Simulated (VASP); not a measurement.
# Mn (P6_3/mmc) in VASP: further runs

The runs below take Mn through single point, relaxation of cell and atoms, with PBE.

Program: VASP 6.6.1. These are calculated values, not measurements. Logs are shortened: lines on timing, memory, paths and dates and some standing lists are left out, and cuts for length are marked.

## (1) The structure

Symmetry: P6_3/mmc, No. 194, hexagonal system. Conventional cell: a = 2.481 Å, b = 2.481 Å, c = 4.016 Å, α = 90.00°, β = 90.00°, γ = 120.00°. Around Mn (site symmetry -6m2) lie 12 Mn at 2.47 to 2.48 Å.

This isn't the form of Mn at room conditions, which is a 58-atom cubic cell.

## (2) Single point, PBE

Contents of INCAR:

```
ALGO = Fast
EDIFF = 1E-7
ENCUT = 520
GGA = PE
ISIF = 2
ISMEAR = 0
LASPH = T
LCHARG = T
LELF = T
LREAL = F
LVHAR = T
LWAVE = F
NBANDS = 20
NELM = 100
PREC = Accurate
SIGMA = 0.1
```

Contents of KPOINTS:

```
k-points
0
Gamma
  21 21 10
```

Contents of POSCAR:

```
Mn
1.0
    2.4812626606      0.0000000000      0.0000000000
   -1.2406313303      2.1488364975      0.0000000000
    0.0000000000      0.0000000000      4.0155714931
Mn
2
Direct
    0.6666666667      0.3333333333      0.7500000000
    0.3333333333      0.6666666667      0.2500000000
```

Potentials or basis: VASP PAW PBE potentials, release 64 (Mn_pv).

Command:

```bash
$ cat potpaw_PBE.64/Mn_pv/POTCAR > POTCAR
$ mpirun -np 1 vasp_std > vasp.out
```

OUTCAR:

```text
EDIFF = 1E-7
   ENCUT = 520
   GGA = PE
   ISIF = 2
   ISMEAR = 0
   LASPH = T
   LREAL = F
   NELM = 100
   PREC = Accurate

 ion  position               nearest neighbor table
   1  0.667  0.333  0.750-   2 2.47   2 2.47   2 2.47   2 2.47   2 2.47   2 2.47
   2  0.333  0.667  0.250-   1 2.47   1 2.47   1 2.47   1 2.47   1 2.47   1 2.47

  LATTYP: Found a hexagonal cell.
 ALAT       =     2.4812626606
 C/A-ratio  =     1.6183580871

  Lattice vectors:

 A1 = (   2.4812626606,   0.0000000000,   0.0000000000)
 A2 = (  -1.2406313303,   2.1488364975,   0.0000000000)
 A3 = (   0.0000000000,   0.0000000000,   4.0155714931)

Analysis of symmetry for initial positions (statically):
=====================================================================
 Subroutine PRICEL returns:
 Original cell was already a primitive cell.

 Routine SETGRP: Setting up the symmetry group for a
 hexagonal supercell.

 Subroutine GETGRP returns: Found 24 space group operations
 (whereof 12 operations were pure point group operations)
 out of a pool of 24 trial point group operations.

The static configuration has the point symmetry D_3d.
 The point group associated with its full space group is D_6h.

Analysis of symmetry for dynamics (positions and initial velocities):
=====================================================================
 Subroutine PRICEL returns:
 Original cell was already a primitive cell.

 Routine SETGRP: Setting up the symmetry group for a
 hexagonal supercell.

 Subroutine GETGRP returns: Found 24 space group operations
 (whereof 12 operations were pure point group operations)
 out of a pool of 24 trial point group operations.

The dynamic configuration has the point symmetry D_3d.
 The point group associated with its full space group is D_6h.

 Subroutine INISYM returns: Found 24 space group operations
 (whereof 12 operations are pure point group operations),
 and found     1 'primitive' translations

----------------------------------------------------------------------------------------

                                     Primitive cell

  volume of cell :      21.4103

  direct lattice vectors                    reciprocal lattice vectors
     2.481262661  0.000000000  0.000000000     0.403020614  0.232684060  0.000000000
    -1.240631330  2.148836498  0.000000000     0.000000000  0.465368120  0.000000000
     0.000000000  0.000000000  4.015571493     0.000000000  0.000000000  0.249030556

  length of vectors
     2.481262661  2.481262661  4.015571493     0.465368120  0.465368120  0.249030556

  position of ions in fractional coordinates (direct lattice)
     0.666666667  0.333333333  0.750000000
     0.333333333  0.666666667  0.250000000

  ion indices of the primitive-cell ions
   primitive index   ion index
                 1           1
                 2           2

----------------------------------------------------------------------------------------

 KPOINTS: k-points

Automatic generation of k-mesh.
 Grid dimensions read from file:
 generate k-points for:   21   21   10

 Generating k-lattice:

  Cartesian coordinates                     Fractional coordinates (reciprocal lattice)
     0.019191458  0.011080193  0.000000000     0.047619048 -0.000000000  0.000000000
     0.000000000  0.022160387  0.000000000     0.000000000  0.047619048  0.000000000
     0.000000000  0.000000000  0.024903056     0.000000000  0.000000000  0.100000000

  Length of vectors
     0.022160387  0.022160387  0.024903056

  Shift w.r.t. Gamma in fractional coordinates (k-lattice)
     0.000000000  0.000000000  0.000000000

 Subroutine IBZKPT returns following result:
 ===========================================

 Found    288 irreducible k-points:

 Following reciprocal coordinates:
            Coordinates               Weight
  0.000000  0.000000  0.000000      1.000000
  0.047619  0.000000  0.000000      6.000000
  0.095238  0.000000  0.000000      6.000000
  0.142857  0.000000  0.000000      6.000000
  0.190476  0.000000  0.000000      6.000000
  0.238095  0.000000  0.000000      6.000000
[... 16 lines left out ...]
  0.142857  0.095238  0.000000     12.000000
  0.190476  0.095238  0.000000     12.000000
 [... further k-points ...]
   k-points           NKPTS =    288   k-points in BZ     NKDIM =    288   number of bands    NBANDS=     20
   number of dos      NEDOS =    301   number of ions     NIONS =      2
   total plane-waves  NPLWV =   9720
   dimension x,y,z NGX =    18 NGY =   18 NGZ =   30
   dimension x,y,z NGXF=    36 NGYF=   36 NGZF=   60
   ions per type =               2
   NGX,Y,Z   is equivalent  to a cutoff of  12.06, 12.06, 12.42 a.u.
   NGXF,Y,Z  is equivalent  to a cutoff of  24.12, 24.12, 24.84 a.u.
 SYSTEM =  unknown system
   PREC   = accura    normal or accurate (medium, high low for compatibility)
   ISTART =      0    job   : 0-new  1-cont  2-samecut
   ICHARG =      2    charge: 1-file 2-atom 10-const
   ISPIN  =      1    spin polarized calculation?
   LNONCOLLINEAR =      F non collinear calculations
   LSORBIT =      F    spin-orbit coupling
   LASPH  =      T    aspherical Exc in radial PAW
   ENCUT  =  520.0 eV  38.22 Ry    6.18 a.u.   4.61  4.61  7.47*2*pi/ulx,y,z
   NELM   =    100;   NELMIN=  2; NELMDL= -5     # of ELM steps
   EDIFF  = 0.1E-06   stopping-criterion for ELM
   LREAL  =      F    real-space projection
   EDIFFG = 0.1E-05   stopping-criterion for IOM
   NSW    =      0    number of steps for IOM
   IBRION =     -1    ionic relax: 0-MD 1-quasi-New 2-CG
   NFREE  =      0    steps in history (QN), initial steepest desc. (CG)
   ISIF   =      2    stress and relaxation
   ISYM   =      2    0-nonsym 1-usesym 2-fastsym
   POTIM  = 0.5000    time-step for ionic-motion
   TEBEG  =    0.0;   TEEND  =   0.0 temperature during run
   PSTRESS=    0.0 pullay stress
   NELECT =      26.0000    total number of electrons
   NUPDOWN=      -1.0000    fix difference up-down
   EMIN   =  10.00;   EMAX   =-10.00  energy-range for DOS
   EFERMI =   0.00;   METHOD = LEGACY
   ISMEAR =     0;   SIGMA  =   0.10  broadening in eV -4-tet -1-fermi 0-gaus
   EFERMI_NEDOS =   21; number of points for ismear=-14 and -15
   IALGO  =     68    algorithm
   IMIX   =      4    mixing-type and parameters
     AMIX     =   0.40;   BMIX     =  1.00
     AMIX_MAG =   1.60;   BMIX_MAG =  1.00
  volume/ion in A,a.u.               =      10.71        72.24
  Fermi-wavevector in a.u.,A,eV,Ry     =   1.746592  3.300580 41.505708  3.050583
  Thomas-Fermi vector in A             =   2.818056
   LORBIT       =      0    0 simple, 1 ext, 2 COOP (PROOUT), +10 PAW based schemes
   GGA     = PE    functional components
   LHFCALC =     F    Hartree Fock is set to
   AEXX    =    0.0000 exact exchange contribution
   IVDW    =     0    specifies the selected vdW correction
   LEPSILON=     F    determine dielectric tensor
   LRPA    =     F    only Hartree local field effects (RPA)
 non-spin polarized calculation
 RMM-DIIS sequential band-by-band and
 Gauss-broadening in eV      SIGMA  =   0.10
  energy-cutoff  :      520.00
  volume of cell :       21.41
 maximum number of plane-waves:       589
   NGX =  9   NGY =  9   NGZ = 15

 number of electron      26.0000028 magnetization

 Free energy of the ion-electron system (eV)
  ---------------------------------------------------
  ext. energy  EPLUGINS =         0.00000000
  ---------------------------------------------------
  free energy    TOTEN  =       -17.89501519 eV

  energy without entropy =      -17.88005237  energy(sigma->0) =      -17.88753378

 E-fermi :  10.4181     XC(G=0): -14.0423

 val. band max:       10.4160575911   @ k =   0.3810   0.0000   0.2000
 cond. band min:      10.4196519445   @ k =   0.2381   0.0952   0.5000
 fundamental gap:      0.0035943534
 Fermi energy:        10.4180784393

 k-point     1 :       0.0000    0.0000    0.0000
  band No.  band energies     occupation
      1     -37.8563      2.00000
      2     -37.1857      2.00000
      3     -37.1857      2.00000
      4     -37.0800      2.00000
      5     -37.0800      2.00000
      6     -37.0722      2.00000
[... 12 lines left out ...]
     19      19.7501      0.00000
     20      31.1949      0.00000

 k-point     2 :       0.0476    0.0000    0.0000
  band No.  band energies     occupation
      1     -37.8506      2.00000
      2     -37.1984      2.00000
      3     -37.1898      2.00000
      4     -37.0932      2.00000
      5     -37.0819      2.00000
      6     -37.0744      2.00000
[... 12 lines left out ...]
     19      19.7498      0.00000
     20      31.0620      0.00000

 k-point     3 :       0.0952    0.0000    0.0000
  band No.  band energies     occupation
      1     -37.8336      2.00000
      2     -37.2353      2.00000
      3     -37.2016      2.00000
      4     -37.1314      2.00000
      5     -37.0874      2.00000
      6     -37.0809      2.00000
[... 12 lines left out ...]
     19      19.7509      0.00000
     20      30.4632      0.00000

 k-point     4 :       0.1429    0.0000    0.0000
  band No.  band energies     occupation
      1     -37.8063      2.00000
      2     -37.2933      2.00000
      3     -37.2197      2.00000
      4     -37.1905      2.00000
      5     -37.0964      2.00000
      6     -37.0918      2.00000
[... 12 lines left out ...]
     19      19.7583      0.00000
     20      29.1132      0.00000

 k-point     5 :       0.1905    0.0000    0.0000
  band No.  band energies     occupation
      1     -37.7698      2.00000
      2     -37.3676      2.00000
      3     -37.2645      2.00000
      4     -37.2422      2.00000
      5     -37.1082      2.00000
      6     -37.1073      2.00000
[... 12 lines left out ...]
     19      19.7776      0.00000
     20      27.3435      0.00000

 k-point     6 :       0.2381    0.0000    0.0000
  band No.  band energies     occupation
      1     -37.7262      2.00000
      2     -37.4517      2.00000
      3     -37.3462      2.00000
      4     -37.2671      2.00000
      5     -37.1272      2.00000
      6     -37.1220      2.00000
[... 12 lines left out ...]
     19      19.8049      0.00000
     20      25.5031      0.00000

 k-point     7 :       0.2857    0.0000    0.0000
  band No.  band energies     occupation
      1     -37.6777      2.00000
      2     -37.5381      2.00000
      3     -37.4281      2.00000
      4     -37.2920      2.00000
      5     -37.1515      2.00000
      6     -37.1365      2.00000
[... 12 lines left out ...]
     19      19.7916      0.00000
     20      23.7931      0.00000
[... 277 lines left out ...]
 k-point    20 :       0.4286    0.0476    0.0000
  band No.  band energies     occupation
      1     -37.7482      2.00000
      2     -37.6210      2.00000
      3     -37.5189      2.00000
      4     -37.3590      2.00000
      5     -37.2494      2.00000
      6     -37.1817      2.00000
[... 12 lines left out ...]
     19      21.5781      0.00000
     20      22.5026      0.00000

 k-point    21 :       0.4762    0.0476    0.0000
  band No.  band energies     occupation
      1     -37.7610      2.00000
      2     -37.6322      2.00000
      3     -37.5055      2.00000
      4     -37.3628      2.00000
      5     -37.2592      2.00000
      6     -37.1841      2.00000
[... 12 lines left out ...]
     19      22.0505      0.00000
     20      22.7078      0.00000

 k-point    22 :       0.0952    0.0952    0.0000
  band No.  band energies     occupation
      1     -37.7903      2.00000
      2     -37.3150      2.00000
      3     -37.2644      2.00000
      4     -37.1923      2.00000
      5     -37.1094      2.00000
      6     -37.0984      2.00000
[... 12 lines left out ...]
     19      19.7709      0.00000
     20      28.8562      0.00000

 k-point    23 :       0.1429    0.0952    0.0000
  band No.  band energies     occupation
      1     -37.7547      2.00000
      2     -37.3781      2.00000
      3     -37.3256      2.00000
      4     -37.2251      2.00000
      5     -37.1266      2.00000
      6     -37.1140      2.00000
[... 12 lines left out ...]
     19      19.8069      0.00000
     20      27.3622      0.00000

 k-point    24 :       0.1905    0.0952    0.0000
  band No.  band energies     occupation
      1     -37.7120      2.00000
      2     -37.4542      2.00000
      3     -37.3910      2.00000
      4     -37.2606      2.00000
      5     -37.1447      2.00000
      6     -37.1340      2.00000
[... 12 lines left out ...]
     19      19.8660      0.00000
     20      25.5676      0.00000

 [... further k-points ...]

------------------------ aborting loop because EDIFF is reached ----------------------------------------

  FORCE on cell =-STRESS in cart. coord.  units (eV):
  Direction    XX          YY          ZZ          XY          YZ          ZX
  --------------------------------------------------------------------------------------
  -------------------------------------------------------------------------------------
  Total       -0.0058184     -0.0058184     -0.0318755      0.0000000      0.0000000      0.0000000
  in kB       -0.4354041     -0.4354041     -2.3853041      0.0000000      0.0000000      0.0000000
  external PRESSURE =      -1.0853708 kB  Pullay stress =       0.0000000 kB

 VOLUME and BASIS-vectors are now :
 -----------------------------------------------------------------------------
  energy-cutoff  :      520.00
  volume of cell :       21.41
      direct lattice vectors                 reciprocal lattice vectors
     2.481262661  0.000000000  0.000000000     0.403020614  0.232684060  0.000000000
    -1.240631330  2.148836498  0.000000000     0.000000000  0.465368120  0.000000000
     0.000000000  0.000000000  4.015571493     0.000000000  0.000000000  0.249030556

 POSITION                                       TOTAL-FORCE (eV/Angst)
 -----------------------------------------------------------------------------------
      1.24063      0.71628      3.01168         0.000000      0.000000      0.000000
     -0.00000      1.43256      1.00389        -0.000000      0.000000      0.000000
 -----------------------------------------------------------------------------------
    total drift:                               -0.000000      0.000000     -0.000000

  FREE ENERGIE OF THE ION-ELECTRON SYSTEM (eV)
  ---------------------------------------------------
  free  energy   TOTEN  =       -17.8950151900 eV

  energy  without entropy=      -17.8800523749  energy(sigma->0) =      -17.88753378
```

Wall time 71 s (1 thread of Intel Xeon Platinum 8488C (Sapphire Rapids), shared host); peak memory 0.2 GiB.

What came out:

```
Free energy            : -17.8950 eV
Pressure               : -0.1 GPa
Band gap on the k mesh : none (metal or under the smearing width)
```

Levels at points of the mesh, in eV from the Fermi level:
| k point | band 10 | band 11 | band 12 | band 13 | band 14 | band 15 | band 16 | band 17 |
| --- | --- | --- | --- | --- | --- | --- | --- | --- |
| (0.00, 0.00, 0.00) | -0.95 | -0.95 | -0.47 | -0.47 | 0.05 | 0.05 | 0.75 | 1.62 |
| (0.00, 0.00, 0.50) | -1.54 | -1.03 | -1.03 | -1.03 | -1.03 | 1.19 | 1.19 | 1.19 |

Caveat: the run has no spin polarisation. Spin polarisation is off, so any magnetic state and its effect on volume and gap are missing.

(Part 1 of 2 ends here.)
